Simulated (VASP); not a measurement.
Here is a VASP 6.6.1 calculation.

Contents of INCAR:

```
PREC = Accurate
ENCUT = 600
EDIFF = 1E-6
ISMEAR = -1
SIGMA = 0.05
LREAL = F
LASPH = T
NELM = 60
ALGO = Normal
ISIF = 3
LWAVE = F
LCHARG = F
GGA = PS
IBRION = 2
NSW = 60
EDIFFG = -0.005
```

File KPOINTS:

```
Automatic mesh
0
Gamma
  5 5 5
```

File POSCAR:

```
Cu3SbS4
1.0
   -2.6955500000      2.6955500000      5.3816500000
    2.6955500000     -2.6955500000      5.3816500000
    2.6955500000      2.6955500000     -5.3816500000
Sb Cu S
1 3 4
Direct
    0.0000000000      0.0000000000      0.0000000000
    0.5000000000      0.5000000000      0.0000000000
    0.7500000000      0.2500000000      0.5000000000
    0.2500000000      0.7500000000      0.5000000000
    0.8746900000      0.3831500000      0.0000000000
    0.1253100000      0.1253100000      0.5084600000
    0.3831500000      0.8746900000      0.0000000000
    0.6168500000      0.6168500000      0.4915400000
```

Potentials or basis: VASP PAW PBE potentials, release 64 (Sb, Cu, S).

The run is started by

```sh
$ cat potpaw_PBE.64/Sb/POTCAR potpaw_PBE.64/Cu/POTCAR potpaw_PBE.64/S/POTCAR > POTCAR
$ mpirun -np 1 vasp_std > vasp.out
```

Task: Predict the space group after relaxing (to 0.05 Å).

Result: I-42m (No. 121).

Task: What does it give for the relaxed cell?

Result: a = 6.534 Å, b = 6.534 Å, c = 6.534 Å, α = 131.72°, β = 131.72°, γ = 70.68°.

Task: What does it give for the band gap on the k mesh?

Result: None (metal or under the smearing width).

Task: Estimate the relaxed volume.

Result: 19.03 Å³/atom.

Forces on the atoms (eV/Å):
```
Sb   0.000  0.000  0.000
Cu   0.000  0.000  0.000
Cu   0.000  0.000  0.000
Cu   0.000  0.000  0.000
S   -0.001  0.001  0.004
S   -0.001 -0.001 -0.004
S    0.001 -0.001  0.004
S    0.001  0.001 -0.004
```

Caveat: the PAW data sets were made with another functional, which shifts forces and pressure a little; the run has no spin polarisation. With open d or f shells a metallic result of PBEsol can be an artefact of self-interaction; +U or a hybrid may open a gap.

Cost: the PBEsol cell relaxation behind this (8 atoms in its input) needed 26 min of wall time on one MPI rank of AMD EPYC 9R45 (Zen 5). The host was shared with other jobs, which can slow a run.
